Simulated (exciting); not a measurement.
# AlAs (F-43m) in exciting: notebook, part 2 of 2

exciting sodium.

### Step 3. Single point, PBE

input.xml reads:

```xml
<input>
  <title>AlAs</title>
  <structure speciespath="./" tshift="false">
    <crystal scale="1">
      <basevect>0.000000000000 5.348680823141 5.348680823141</basevect>
      <basevect>5.348680823141 0.000000000000 5.348680823141</basevect>
      <basevect>5.348680823141 5.348680823141 0.000000000000</basevect>
    </crystal>
    <species speciesfile="As.xml" rmt="2">
      <atom coord="0.750000000000 0.750000000000 0.750000000000"/>
    </species>
    <species speciesfile="Al.xml" rmt="2">
      <atom coord="0.000000000000 0.000000000000 0.000000000000"/>
    </species>
  </structure>
  <groundstate do="fromscratch" ngridk="5 5 5" rgkmax="8" gmaxvr="14" lmaxapw="10" lmaxmat="10" lmaxvr="8" xctype="GGA_PBE" stype="Gaussian" swidth="0.00183747" nempty="10" ValenceRelativity="iora*" epsengy="1e-05" epspot="1e-05" maxscl="60" tforce="true" outputlevel="high"/>
</input>
```

Potentials or basis: all-electron LAPW+lo, shipped species files, valence relativity iora*.

Command:

```sh
$ OMP_NUM_THREADS=2 exciting_smp
```

INFO.OUT:

```text
================================================================================
EXCITING SODIUM started
[... 10 lines left out ...]

 Lattice vectors (cartesian) :
      0.0000000000      5.3486808231      5.3486808231
      5.3486808231      0.0000000000      5.3486808231
      5.3486808231      5.3486808231      0.0000000000

 Reciprocal lattice vectors (cartesian) :
     -0.5873584081      0.5873584081      0.5873584081
      0.5873584081     -0.5873584081      0.5873584081
      0.5873584081      0.5873584081     -0.5873584081

 Unit cell volume                           :     306.0342570188
 Brillouin zone volume                      :       0.8105308728

 Species :    1 (As)
     parameters loaded from                 :    As.xml
     name                                   :    arsenic
     nuclear charge                         :     -33.00000000
     electronic charge                      :      33.00000000
     atomic mass                            :  136573.72190000
     muffin-tin radius                      :       2.00000000
     # of radial points in muffin-tin       :     350

     atomic positions (lattice) :
       1 :   0.75000000  0.75000000  0.75000000

 Species :    2 (Al)
     parameters loaded from                 :    Al.xml
     name                                   :    aluminium
     nuclear charge                         :     -13.00000000
     electronic charge                      :      13.00000000
     atomic mass                            :   49184.33493000
     muffin-tin radius                      :       2.00000000
     # of radial points in muffin-tin       :     300

     atomic positions (lattice) :
       1 :   0.00000000  0.00000000  0.00000000

 Total number of atoms per unit cell        :       2

 Spin treatment                             :    spin-unpolarised

 Number of Bravais lattice symmetries       :      48
 Number of crystal symmetries               :      24

 k-point grid                               :       5    5    5
 Total number of k-points                   :      14
 k-point set is reduced with crystal symmetries

 R^MT_min * |G+k|_max (rgkmax)              :       8.00000000
 Species with R^MT_min                      :       1 (As)
 Maximum |G+k| for APW functions            :       4.00000000
 Maximum |G| for potential and density      :      14.00000000
 Polynomial order for pseudochg. density    :       9

 G-vector grid sizes                        :      36    36    36
 Total number of G-vectors                  :   14211

 Maximum angular momentum used for
     APW functions                          :      10
     computing H and O matrix elements      :      10
     potential and density                  :       8
     inner part of muffin-tin               :       2

 Total nuclear charge                       :     -46.00000000
 Total electronic charge                    :      46.00000000
 Total core charge                          :      22.00000000
 Total valence charge                       :      24.00000000

 Effective Wigner radius, r_s               :       1.16674120

 Number of empty states                     :      10
 Total number of valence states             :      23

 Maximum Hamiltonian size                   :     354
 Maximum number of plane-waves              :     333
 Total number of local-orbitals             :      21

 Exchange-correlation type                  :      20
     Perdew-Burke-Ernzerhof, Phys. Rev. Lett. 77, 3865 (1996)
     Generalised gradient approximation (GGA)

 Smearing scheme                            :    Gaussian
 Smearing width                             :       0.00183747

[... 7 lines left out ...]
* Groundstate module started                                                   *
********************************************************************************
 Output level for this task is set to high

++++++++++++++++++++++++++++++++++++++++++++++++++++++++++++++++++++++++++++++++
[... 5 lines left out ...]
+ SCF iteration number :    1                                                  +
++++++++++++++++++++++++++++++++++++++++++++++++++++++++++++++++++++++++++++++++
 Total energy                               :     -2506.88649257
 _______________________________________________________________
 Fermi energy                               :         0.17966282
 Kinetic energy                             :      2553.30977335
 Coulomb energy                             :     -4957.60487382
 Exchange energy                            :      -100.47687207
 Correlation energy                         :        -2.11452002
 Sum of eigenvalues                         :     -1437.28288725
 Effective potential energy                 :     -3990.59266060
 Coulomb potential energy                   :     -3857.29939210
 xc potential energy                        :      -133.29326850
 Hartree energy                             :       831.29744033
 Electron-nuclear energy                    :     -5519.89427277
 Nuclear-nuclear energy                     :      -269.00804139
 Madelung energy                            :     -3028.95517777
 Core-electron kinetic energy               :         0.00000000
[... 475 lines left out ...]
 RMS change in effective potential (target) :  0.326305E-07  ( 0.100000E-04)
 Absolute change in total energy   (target) :  0.830813E-05  ( 0.100000E-04)
 Charge distance                   (target) :  0.186670E-07  ( 0.100000E-04)
 Abs. change in max-nonIBS-force   (target) :   0.00000      ( 0.500000E-04)

++++++++++++++++++++++++++++++++++++++++++++++++++++++++++++++++++++++++++++++++
| Convergency criteria checked for the last 2 iterations                       +
| Convergence targets achieved. Performing final SCF iteration                 +
++++++++++++++++++++++++++++++++++++++++++++++++++++++++++++++++++++++++++++++++
 Total energy                               :     -2503.95122013
 _______________________________________________________________
 Fermi energy                               :         0.19077122
 Kinetic energy                             :      2555.31774227
 Coulomb energy                             :     -4956.74193211
 Exchange energy                            :      -100.41126064
 Correlation energy                         :        -2.11576964
 Sum of eigenvalues                         :     -1436.00127089
 Effective potential energy                 :     -3991.31901316
 Coulomb potential energy                   :     -3858.11109614
 xc potential energy                        :      -133.20791702
 Hartree energy                             :       829.62279459
 Electron-nuclear energy                    :     -5517.35668531
 Nuclear-nuclear energy                     :      -269.00804139
 Madelung energy                            :     -3027.68638405
 Core-electron kinetic energy               :         0.00000000

 DOS at Fermi energy (states/Ha/cell)       :         0.00000000

 Electron charges :
     core                                   :        22.00000000
     core leakage                           :         0.00295920
     valence                                :        24.00000000
     interstitial                           :         4.68847233
     charge in muffin-tin spheres :
                  atom     1    As          :        30.43023357
                  atom     2    Al          :        10.88129409
     total charge in muffin-tins            :        41.31152767
     total charge                           :        46.00000000

 Estimated fundamental gap                  :         0.06086834
        valence-band maximum at    1      0.0000  0.0000  0.0000
     conduction-band minimum at   10      0.4000  0.4000  0.0000

++++++++++++++++++++++++++++++++++++++++++++++++++++++++++++++++++++++++++++++++
+ Self-consistent loop stopped                                                 +
++++++++++++++++++++++++++++++++++++++++++++++++++++++++++++++++++++++++++++++++
 STATE.OUT is written

--------------------------------------------------------------------------------
- Writing atomic positions and forces                                          -
--------------------------------------------------------------------------------

 Atomic positions (lattice) :
 atom     1  As  :     0.75000000    0.75000000    0.75000000
 atom     2  Al  :     0.00000000    0.00000000    0.00000000

 Total atomic forces including IBS (cartesian) :
 atom     1  As  :     0.00000000   -0.00000000   -0.00000000
 atom     2  Al  :    -0.00000000    0.00000000    0.00000000

 Atomic force components including IBS (cartesian) :
 atom     1  As  :     0.00000000    0.00000000    0.00000000   HF force
                 :     0.00000000    0.00000000    0.00000000   core correction
                 :     0.00000000   -0.00000000   -0.00000000   IBS correction
 atom     2  Al  :    -0.00000000   -0.00000000   -0.00000000   HF force
                 :    -0.00000000   -0.00000000   -0.00000000   core correction
                 :    -0.00000000    0.00000000    0.00000000   IBS correction

********************************************************************************
* Groundstate module stopped                                                   *
********************************************************************************

================================================================================
| EXCITING SODIUM stopped                                                      =
================================================================================
```

Hardware: 2 threads of Intel Xeon 6975P-C (Granite Rapids), shared host.

Results:

* Free energy: -68135.9838 eV
* Band gap on the k mesh: 1.66 eV, indirect (least direct gap 2.05 eV)
* All electrons inside the program's atomic spheres: As 30.43; Al 10.88 (radii As 2.0, Al 2.0 bohr)

Caveat: rgkmax is low for these elements, so energy differences scatter by about 1 meV per atom; an odd mesh through Γ misses points on the zone boundary, where band edges often lie. Expect the measured gap to be larger: semilocal functionals such as PBE lack the derivative discontinuity.
